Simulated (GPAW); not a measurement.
Runs of GPAW 26.7.0 on Ni. The structure is cubic, space group Fm-3m (No. 225). The conventional cell has a = 3.475 Å, b = 3.475 Å, c = 3.475 Å, α = 90.00°, β = 90.00°, γ = 90.00°. Ni (site symmetry m-3m) is surrounded by 12 Ni at 2.46 Å. 

| task | level | potentials or basis | cell | smearing | eigensolver | optimizer | fmax | max steps | convergence | gap on the mesh (eV) | pressure (GPa) | moment (μB) |
| --- | --- | --- | --- | --- | --- | --- | --- | --- | --- | --- | --- | --- |
| relaxation of cell and atoms | BLYP+D3(BJ) | PAW data sets generated in the run's folder for this functional, pw | relaxed | fermi-dirac 0.05 eV | davidson | LBFGS | 0.02 eV/Å | 60 | density=1e-05 forces=0.0001 | none | 0.0 | (a) |
| single point | RPBE | the program's PAW data sets (release 1.2.1) made for this functional, pw | as given | gaussian 0.05 eV | - | - | - | - | - | none | 17.0 | 0.64 |
| single point | PBE | GPAW PAW data sets (gpaw-data 1.2.1), pw | as given | gaussian 0.028 eV | - | - | - | - | - | none | 10.5 | 0.64 |
| single point | PBE | GPAW PAW data sets (gpaw-data 1.2.1), pw | as given | gaussian 0.018 eV | - | - | - | - | - | none | 10.5 | 0.64 |
| single point | PBE | GPAW PAW data sets (gpaw-data 1.2.1), pw | as given | gaussian 0.025 eV | - | - | - | - | - | none | 10.5 | 0.64 |

Alike in all rows: spin collinear, ferromagnetic start; k mesh 13 × 13 × 13; cutoff (eV) 600.

Fill in the values left out.

(a) 0.62.

Caveats: the stock nickel data set gives pressures a few GPa off other programs; each step starts from the last one's moments, so a moment once lost doesn't come back (some runs); the real-space grid changes only in steps as the cell moves (some runs); pairwise dispersion overbinds metals, which lowers pressure and volume (some runs); so large a pressure means that the cell lies far from this level's equilibrium, or that cutoff or potentials fall short (some runs).

A gap of «none» marks a metal or a gap under the smearing width.

Wall-clock times: PBE single point (3 runs), 16 to 17 s each; RPBE single point, 17 s; BLYP+D3(BJ) cell relaxation, 39 s. They ran on one thread of Intel Xeon Platinum 8488C (Sapphire Rapids). Each time covers all that its run computed. The hosts were shared, so the times are rough.
